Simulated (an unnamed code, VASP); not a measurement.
## One calculation of MgSe, two programs

INCAR

```
ALGO = Normal
EDIFF = 1E-6
EDIFFG = -0.005
ENCUT = 600
GGA = PE
IBRION = 2
ISIF = 3
ISMEAR = 0
LASPH = T
LCHARG = F
LREAL = F
LWAVE = F
NELM = 100
NSW = 100
PREC = Accurate
SIGMA = 0.02
```

KPOINTS

```
k-points
0
Gamma
  8 8 8
```

File POSCAR:

```
MgSe
1.0
    0.0000000000      2.7337235204      2.7337235204
    2.7337235204      0.0000000000      2.7337235204
    2.7337235204      2.7337235204      0.0000000000
Mg Se
1 1
Direct
    0.0000000000      0.0000000000      0.0000000000
    0.5000000000      0.5000000000      0.5000000000
```

Input for the unnamed code:

```yaml
crystal:
  lattice:
    - [0.0, 2.7337235204, 2.7337235204]
    - [2.7337235204, 0.0, 2.7337235204]
    - [2.7337235204, 2.7337235204, 0.0]
  atoms:
    - { symbol: Mg, position: [0.0, 0.0, 0.0] }
    - { symbol: Se, position: [0.5, 0.5, 0.5] }
basis:
  ecutwfc: 420
kpoints:
  mp_grid: { grid: [8, 8, 8] }
hamiltonian:
  xc: pbe
scf:
  occupations: { method: gaussian, width: 0.02 }
output:
  forces: true
  stress: true
  eigenvalues: true
  write_density: true
  write_potential: true
  elf: true
  volumetric_format: npy
relax:
  adjacent_minimum: "off"
  f_tol: 0.005
  max_steps: 80
  cell: { stress_tol: 0.05 }
```

The cell comes from a database or a generator and needn't be the stable form of this composition.

Alike in both runs: task relaxation of cell and atoms; functional PBE; k mesh 8 × 8 × 8; occupations gaussian, width 0.02 eV; no spin polarisation.

|  | VASP | unnamed code |
| --- | --- | --- |
| version | VASP 6.6.1 | unnamed code |
| potentials or method | VASP PAW PBE potentials, release 64 (Mg, Se) | scalar-relativistic, plane waves, PAW |
| plane-wave cutoff (eV) | 600 | 420 |
| valence electrons in the cell | 8 | 26 |

|  | VASP | unnamed code | unnamed code less VASP |
| --- | --- | --- | --- |
| gap on the k mesh at the Fermi level, each at its own relaxed structure (eV) | 1.75 | 1.77 | +0.019 |
| relaxed volume (Å³/atom) | 20.84 | 20.90 | +0.050 |
| relaxed cell length with the largest relative difference (Å) | 3.892 | 3.895 | +0.0031 |
| energy change over the relaxation (meV/atom) | -2 | -2 | -0.4 |

The two sets of potentials don't hold the same shells in valence.

A k mesh can miss the band edges. Expect the measured gap to be larger: semilocal functionals such as PBE lack the derivative discontinuity.

Run times:

|  | unnamed code | VASP |
| --- | --- | --- |
| wall time | 10 s | not given |
| run on | 1 thread | 1 core |
| processor | Arm Neoverse N1 | AMD EPYC 7R13 (Zen 3) |
| launch command | `dft run input.yaml --threads 1 --pin off --max-ram 1331MiB --backend cpu --events-out ev --progress --plain --runs-dir out` | `mpirun -np 1 vasp_std > vasp.out` |

Each run was timed once on a host shared with other jobs, which can slow it. The unnamed code's time covers its whole relaxation, of 4 steps. The unnamed code was a development build.
